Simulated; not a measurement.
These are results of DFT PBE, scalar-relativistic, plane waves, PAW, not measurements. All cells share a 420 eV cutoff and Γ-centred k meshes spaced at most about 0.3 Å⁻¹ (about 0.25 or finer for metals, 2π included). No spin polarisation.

Temperature and zero-point effects are left out.

Compare these two cells of CsGeBr3, each relaxed at this level.

A.

```cif
data_structure
_symmetry_space_group_name_H-M 'P6/mmm'
_symmetry_Int_Tables_number 191
_cell_length_a 6.3477
_cell_length_b 6.3477
_cell_length_c 6.7578
_cell_angle_alpha 90.000
_cell_angle_beta 90.000
_cell_angle_gamma 120.000
_cell_volume 235.81
loop_
_atom_site_label
_atom_site_type_symbol
_atom_site_symmetry_multiplicity
_atom_site_Wyckoff_symbol
_atom_site_fract_x
_atom_site_fract_y
_atom_site_fract_z
_atom_site_occupancy
Cs1 Cs 1 a 0.00000 0.00000 0.00000 1
Ge1 Ge 1 b 0.00000 0.00000 0.50000 1
Br1 Br 3 g 0.50000 0.00000 0.50000 1
```

B.

```cif
data_structure
_symmetry_space_group_name_H-M 'Pm-3m'
_symmetry_Int_Tables_number 221
_cell_length_a 5.6076
_cell_length_b 5.6076
_cell_length_c 5.6076
_cell_angle_alpha 90.000
_cell_angle_beta 90.000
_cell_angle_gamma 90.000
_cell_volume 176.33
loop_
_atom_site_label
_atom_site_type_symbol
_atom_site_symmetry_multiplicity
_atom_site_Wyckoff_symbol
_atom_site_fract_x
_atom_site_fract_y
_atom_site_fract_z
_atom_site_occupancy
Cs1 Cs 1 a 0.00000 0.00000 0.00000 1
Ge1 Ge 1 b 0.50000 0.50000 0.50000 1
Br1 Br 3 c 0.50000 0.50000 0.00000 1
```

**Question.** Which would you expect to be lower, and how large is the difference?

**Answer.** B is lower, by 0.93 eV/atom. A has space group P6/mmm (No. 191), 47.2 Å³/atom and no gap on its mesh; B has the cubic perovskite type, space group Pm-3m (No. 221), 35.3 Å³/atom and a gap of 0.75 eV. The shortest distance is 3.17 Å (Ge–Br and Br–Br) in A and 2.80 Å (Ge–Br) in B. The denser one is the lower, and pressure would at first widen the difference. In A, around Cs lie 2 Ge at 3.38 Å; Ge has 6 Br at 3.17 Å and 2 Cs at 3.38 Å; around Br lie 4 Br at 3.17 Å and 2 Ge at 3.17 Å. In B, Cs is surrounded by 12 Br at 3.97 Å; Ge is surrounded by 6 Br at 2.80 Å; around Br lie 2 Ge at 2.80 Å, 4 Cs at 3.97 Å and 8 Br at 3.97 Å. Origin: A, invented; B, reached from a Materials Project cell. The lowest form computed isn't among them: it has space group R3m (No. 160), 38.3 Å³/atom, is reached from a Materials Project cell and lies 18 meV/atom below the best shown.

Kohn–Sham gaps at this level usually fall short of measured ones. The zero gap of P6/mmm may come from the functional, which often closes small gaps. Cells relaxed within their symmetry can be saddle points. Some candidate types were left out of the draw beforehand, so a known form may be missing.
